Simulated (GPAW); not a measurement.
The system is Li.

```
CELL_PARAMETERS angstrom
-1.75465 1.75465 1.75465
1.75465 -1.75465 1.75465
1.75465 1.75465 -1.75465
ATOMIC_POSITIONS crystal
Li 0.00000 0.00000 0.00000
```

| Quantity | Value |
| --- | --- |
| Program | GPAW 26.7.0 |
| Task | relaxation of cell and atoms |
| Functional | PBEsol |
| Potentials or basis | PAW data sets generated in the run's folder for this functional |
| Cutoff | 800 eV |
| Basis | pw |
| k mesh | 11 × 11 × 11 |
| Occupations | fermi-dirac, width 0.05 eV |
| Spin | no spin polarisation |

At the start: pressure -0.8 GPa; volume 21.61 Å³/atom.

How do energy, volume and symmetry change on relaxing?

Over 3 steps the energy falls by 3.4 meV/atom and the volume is 20.23 Å³/atom (-6.4 %); space group Im-3m (No. 229, to 0.05 Å).

Step by step:
```tsv
step	energy change (eV)	largest force (eV/Å)	pressure (GPa)	volume (Å³)
1	0.0000	0.0000	-0.78	21.61
2	-0.0005	0.0000	-0.73	21.51
3	-0.0034	0.0000	0.04	20.23
```

Final structure:
```
Li
1.0
    -1.71660    1.71660    1.71660
     1.71660   -1.71660    1.71660
     1.71660    1.71660   -1.71660
Li
1
Direct
  0.00000 0.00000 0.00000
```

The cell as given is a measured one (21.61 Å³/atom); PBEsol puts the equilibrium volume -6.4 % from it, thermal expansion not counted.

Caveat: the real-space grid changes only in steps as the cell moves.

The PBEsol cell relaxation behind this took 15 s on one thread of Arm Neoverse V1. The host was shared with other jobs, which can slow a run.
